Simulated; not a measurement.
# How the gradients follow the element M in CdS and its analogues

Computed with an electronic-structure code: DFT, PBE, plane waves and PAW, scalar-relativistic, 420 eV cutoff. The cells come from the COD and the Materials Project (computed, not necessarily observed phases), with the atoms as given or relaxed (PBE, cell held). Calculated pressures reach 2 GPa in size in them. Spin–orbit coupling is left out. All compounds take space group P6_3mc with the same Wyckoff sites and nearly the same cell shape, and differ in the element M (S, Se, Te). Sites are named by their Wyckoff letter. V_zz in 10²¹ V/m².

```csv
M,compound,source,cell edges (Å),first shell of Cd on b,Cd on b: V_zz (η),M on b: V_zz (η)
S,CdS,"COD, relaxed","4.150, 6.737",4 S at 2.54 Å,?,?
Se,CdSe,MP,"4.346, 7.090",4 Se at 2.66–2.67 Å,0.29 (0.00),0.35 (0.00)
Te,CdTe,MP,"4.633, 7.602",4 Te at 2.84–2.85 Å,0.083 (0.00),0.90 (0.00)
```

Problem. Estimate the values withheld for CdS.

Solution. Cd on b: 0.29 (0.00); S on b: -0.071 (0.00).

In CdSe, CdTe small gradients can still move by 0.1 or more with the k-mesh.

Time and hardware: 3 timed runs behind this (inputs of 4 atoms) needed 9.5 to 20 s of wall time each, on one thread of Arm Neoverse V1 or Arm Neoverse V2 (where recorded). Some hosts were shared, so the times are rough. The program was a development build.
